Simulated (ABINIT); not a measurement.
# TiSe (P6_3/mmc) in ABINIT: notebook, part 2 of 2

ABINIT 10.8.3 (patched build).

### Step 3. Phonons, PBEsol

run.abi

```
# Datasets
ndtset 2

# Pseudopotentials
pp_dirpath "./"
pseudos "Se.GGA_PBE-dft.xml, Ti.GGA_PBE-dft.xml"

# Structure
acell 3*1.0
rprim
     6.7255352775     0.0000000000     0.0000000000
    -3.3627676388     5.8244844045     0.0000000000
     0.0000000000     0.0000000000    11.7540964952
ntypat 2
znucl 34 22
natom 4
typat 1 1 2 2
xred
            2/3            1/3            3/4
            1/3            2/3            1/4
            0.0            0.0            1/2
            0.0            0.0            0.0

# Plane-wave basis
ecut 419.055348 eV
pawecutdg 30.8
pawxcdev 0
pawovlp 30

# k points
ngkpt 8 8 4
nshiftk 1
shiftk 0.0 0.0 0.5

# Exchange and correlation
ixc -116133

# Bands and occupations
nband 38
occopt 3
tsmear 0.05 eV

# SCF cycle
nstep 80

# Output
prteig 0
prtebands 0
prtwf 0
prtden 0
prtpot 0

# Dataset 1: ground state
kptopt1 1
tolvrs1 1.0e-11
prtwf1 1
tolwfr1 1.0e-14
nbdbuf1 4
nline1 6

# Dataset 2: response at q = 0 to atomic displacements
rfphon2 1
rfatpol2 1 4
rfdir2 1 1 1
getwfk2 1
kptopt2 2
nqpt2 1
qpt2 0.0 0.0 0.0
tolvrs2 1.0e-8
```

mrgddb.in

```
merged_DDB
TiSe
2
runo_DS1_DDB
runo_DS2_DDB
```

anaddb.abi

```
ddb_filepath "merged_DDB"
output_file "anaddb.abo"
outdata_prefix "ana"
asr 2
chneut 0
dipdip 0
dieflag 0
enunit 0
eivec 0
nph1l 1
qph1l 0.0 0.0 0.0 1.0
```

Potentials or basis: unnamed-code PAW PBE default generated set, frozen core.

Command:

```
mpirun --bind-to none -np 4 abinit run.abi > log 2>&1
mrgddb < mrgddb.in > mrgddb.log 2>&1
anaddb anaddb.abi > anaddb.log 2>&1
```

run.abo:

```text
[... set-up lines left out ...]
 ETOT  1  -382.27734682023    -3.823E+02 1.973E+00 1.825E+00
 ETOT  2  -385.37221480300    -3.095E+00 1.438E-02 3.431E+00
 ETOT  3  -385.36056104566     1.165E-02 3.358E-04 7.906E-01
 ETOT  4  -385.35839627125     2.165E-03 1.504E-05 2.860E-01
 ETOT  5  -385.35724702017     1.149E-03 5.420E-05 6.303E-03
 ETOT  6  -385.35723573698     1.128E-05 2.286E-06 5.171E-04
 ETOT  7  -385.35723494994     7.870E-07 1.235E-07 3.126E-05
 ETOT  8  -385.35723499379    -4.385E-08 9.121E-09 4.774E-06
 ETOT  9  -385.35723497851     1.528E-08 1.037E-09 9.611E-08
 ETOT 10  -385.35723497886    -3.494E-10 2.191E-11 3.520E-09
 ETOT 11  -385.35723497883     3.268E-11 3.842E-12 6.912E-10
 ETOT 12  -385.35723497882     2.615E-12 2.244E-13 6.516E-11
 ETOT 13  -385.35723497883    -4.547E-13 1.932E-14 1.041E-12
 ETOT 14  -385.35723497882     1.080E-12 9.975E-15 6.022E-14

 At SCF step   14  max residual=  9.97E-15 < tolwfr=  1.00E-14 AND nres2   =  6.02E-14 < tolvrs=  1.00E-11 =>converged.

 Cartesian components of stress tensor (hartree/bohr^3)
  sigma(1 1)=  1.22428475E-04  sigma(3 2)=  0.00000000E+00
  sigma(2 2)=  1.22428473E-04  sigma(3 1)=  0.00000000E+00
  sigma(3 3)= -1.87844950E-04  sigma(2 1)=  3.14135150E-13

--- !ResultsGS
iteration_state: {dtset: 1, }
comment   : Summary of ground state results
lattice_vectors:
- [  6.7255353,   0.0000000,   0.0000000, ]
- [ -3.3627676,   5.8244844,   0.0000000, ]
- [  0.0000000,   0.0000000,  11.7540965, ]
lattice_lengths: [   6.72554,    6.72554,   11.75410, ]
[... 489 lines left out ...]
   3    4   3    3        -0.0445710618         0.0000000000
   3    4   3    4         0.0998899135         0.0000000000

  Phonon wavevector (reduced coordinates) :  0.00000  0.00000  0.00000
 Phonon energies in Hartree :
   0.000000E+00  0.000000E+00  0.000000E+00  8.015420E-04  8.015420E-04
   1.008046E-03  1.009031E-03  1.064938E-03  1.064938E-03  1.101682E-03
   1.101682E-03  1.286525E-03
 Phonon frequencies in cm-1    :
   0.000000E+00  0.000000E+00  0.000000E+00  1.759181E+02  1.759181E+02
   2.212405E+02  2.214567E+02  2.337269E+02  2.337269E+02  2.417913E+02
   2.417913E+02  2.823595E+02

== END DATASET(S) ==============================================================
================================================================================

 -outvars: echo values of variables after computation  --------
            acell      1.0000000000E+00  1.0000000000E+00  1.0000000000E+00 Bohr
           etotal1    -3.8535723498E+02
           etotal2     1.3893595300E+01
            fcart1    -0.0000000000E+00 -0.0000000000E+00 -6.7113699938E-32
                      -0.0000000000E+00 -0.0000000000E+00  2.2371233313E-32
                      -0.0000000000E+00 -0.0000000000E+00  2.2371233313E-32
                      -0.0000000000E+00 -0.0000000000E+00  2.2371233313E-32
            fcart2     0.0000000000E+00  0.0000000000E+00  0.0000000000E+00
                       0.0000000000E+00  0.0000000000E+00  0.0000000000E+00
                       0.0000000000E+00  0.0000000000E+00  0.0000000000E+00
                       0.0000000000E+00  0.0000000000E+00  0.0000000000E+00
            rprim      6.7255352775E+00  0.0000000000E+00  0.0000000000E+00
                      -3.3627676388E+00  5.8244844045E+00  0.0000000000E+00
                       0.0000000000E+00  0.0000000000E+00  1.1754096495E+01
           strten1     1.2242847507E-04  1.2242847335E-04 -1.8784494978E-04
                       0.0000000000E+00  0.0000000000E+00  3.1413515004E-13
           strten2     0.0000000000E+00  0.0000000000E+00  0.0000000000E+00
                       0.0000000000E+00  0.0000000000E+00  0.0000000000E+00
           xangst      1.7794999988E+00  1.0273948033E+00  4.6649999968E+00
                      -1.7639191894E-11  2.0547896067E+00  1.5549999989E+00
                       0.0000000000E+00  0.0000000000E+00  3.1099999979E+00
                       0.0000000000E+00  0.0000000000E+00  0.0000000000E+00
             xred      6.6666666667E-01  3.3333333333E-01  7.5000000000E-01
                       3.3333333333E-01  6.6666666667E-01  2.5000000000E-01
                       0.0000000000E+00  0.0000000000E+00  5.0000000000E-01
                       0.0000000000E+00  0.0000000000E+00  0.0000000000E+00
 Calculation completed.
```

Wall time 9.5 min (4 MPI ranks of Arm Neoverse V1, shared host); peak memory 1.7 GiB.

What came out:

```
Free energy                                             : -10486.1046 eV
Pressure                                                : -0.6 GPa
Highest phonon frequency at Γ, LO-TO splitting left out : 282 cm⁻¹
```

Stress tensor (GPa, compression positive):
```
-3.60  0.00  0.00
 0.00 -3.60  0.00
 0.00  0.00  5.53
```

Phonon frequencies in cm⁻¹ (negative: imaginary):
```csv
q point,frequencies
"(0.000, 0.000, 0.000)",0 0 0 176 176 221 221 234 234 242 242 282
```

Caveat: the PAW data sets were made with another functional, which shifts forces and pressure a little; the atomic spheres overlap.
